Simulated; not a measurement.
## From KBr to KF

Level of theory: DFT PBE, scalar-relativistic, plane waves, PAW. Settings: cutoff 420 eV, Γ-centred meshes spaced at most about 0.3 Å⁻¹ (2π included), Gaussian smearing. No spin polarisation.

Energies over the elements count from the elements' standard structures at the same level (F₂ as a molecule), with no fitted energy shifts. The references include crystalline Br.

KBr in the rock salt type (Fm-3m (No. 225); COD) has a = 6.705 Å, 37.69 Å³/atom, shortest distance 3.35 Å (K–Br), formation energy -1.769 eV/atom, a gap of 4.31 eV on its mesh:

```cif
data_structure
_symmetry_space_group_name_H-M 'Fm-3m'
_symmetry_Int_Tables_number 225
_cell_length_a 6.7054
_cell_length_b 6.7054
_cell_length_c 6.7054
_cell_angle_alpha 90.000
_cell_angle_beta 90.000
_cell_angle_gamma 90.000
_cell_volume 301.50
loop_
_atom_site_label
_atom_site_type_symbol
_atom_site_symmetry_multiplicity
_atom_site_Wyckoff_symbol
_atom_site_fract_x
_atom_site_fract_y
_atom_site_fract_z
_atom_site_occupancy
K1 K 4 a 0.00000 0.00000 0.00000 1
Br1 Br 4 b 0.50000 0.00000 0.00000 1
```

Q: The element F takes the place of Br, and the cell is relaxed in the same type. What changes?

A: KF (COD) has a = 5.419 Å, 19.89 Å³/atom, shortest distance 2.71 Å (K–F), formation energy -2.713 eV/atom, a gap of 5.97 eV on its mesh. The volume per atom changes by -47.2 % and the formation energy by -0.943 eV/atom (from unrounded values). The gap widens by 1.66 eV. The covalent radius goes from 1.20 Å (Br) to 0.57 Å (F), a change of -0.63 Å, and the nearest contact of that site goes from 3.35 Å (Br–K) to 2.71 Å (F–K); the electronegativity goes from 2.96 to 3.98.

```
K F
1.0
     0.00000    2.70937    2.70937
     2.70937    0.00000    2.70937
     2.70937    2.70937    0.00000
K F
1 1
Direct
  0.00000 0.00000 0.00000
  0.50000 0.50000 0.50000
```

Kohn–Sham gaps at this level usually fall short of measured ones. The reference form of Br is held partly by dispersion forces, which this level lacks. A negative formation energy doesn't yet make a cell stable against other compositions.
